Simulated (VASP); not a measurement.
# Find the fault: Hf, STM pictures by Tersoff and Hamann

Hf, slab, 8 atoms in the cell. PBE, Tersoff-Hamann STM maps; PAW potentials Hf_pv (PBE set).

The run ends normally, but its results are wrong: mean density at the tip off by up to 100 %.

The input:

INCAR.step1:
```
  PREC = Accurate
  ENCUT = 500
  EDIFF = 1E-7
  ISMEAR = 0
  SIGMA = 0.02
  LASPH = True
  LREAL = False
  ALGO = Normal
  NELM = 120
  LWAVE = True
  LCHARG = False
  NBANDS = 56
  KPAR = 4
  GGA = PE
  LMAXMIX = 4
```

INCAR.step2, as INCAR.step1 but for:
```
- LWAVE = True
- KPAR = 4
+ ISTART = 1
+ LWAVE = False
+ LPARD = True
+ NBMOD = -3
+ EINT = 30 31
```

KPOINTS:
```
Automatic mesh
0
Gamma
  10 7 1
  0 0 0
```

POSCAR:
```
Hf
1.0
    3.1966985242      0.0000000000      0.0000000000
    0.0000000000      5.0578000000      0.0000000000
    0.0000000000      0.0000000000     24.2280737675
Hf
8
Direct
    0.0000000000      0.7500000000      0.3095582452
    0.5000000000      0.2500000000      0.3476465962
    0.4999999999      0.7500000000      0.4238232981
    0.0000000000      0.2500000000      0.4619116490
    0.0000000000      0.7500000000      0.5380883510
    0.5000000000      0.2500000000      0.5761767019
    0.4999999999      0.7500000000      0.6523534038
    0.0000000000      0.2500000000      0.6904417548
```

Commands (each step's output is kept before the next begins):
```
cat potpaw_PBE.64/Hf_pv/POTCAR > POTCAR
cp INCAR.step1 INCAR
mpirun -np 4 vasp_std > vasp.out
cp INCAR.step2 INCAR
mpirun -np 1 vasp_std > vasp.out
mv PARCHG PARCHG.sample_bias_-0.3_V
mpirun -np 1 vasp_std > vasp.out
mv PARCHG PARCHG.sample_bias_+0.3_V
mpirun -np 1 vasp_std > vasp.out
mv PARCHG PARCHG.sample_bias_-0.6_V
mpirun -np 1 vasp_std > vasp.out
mv PARCHG PARCHG.sample_bias_+0.6_V
```

## Answer

Cause: window far above the bands computed.

Changes that mend it:
```
(step 2)
- EINT = 30 31
+ EINT = -0.3 0
(step 3)
- EINT = 30 31
+ EINT = 0 0.3
(step 4)
- EINT = 30 31
+ EINT = -0.6 0
(step 5)
- EINT = 30 31
+ EINT = 0 0.6
```

The working inputs serve as the yardstick here. Their own meshes and cutoffs needn't be converged.

Cost: 3 timed runs behind this (inputs of 8 atoms) took 5.8 min to 2.2 h of wall time each, on 4 MPI ranks of Intel Xeon Platinum 8488C (Sapphire Rapids). Of these: PBE relaxation, 2.2 h. The hosts were shared with other jobs, which can slow a run.
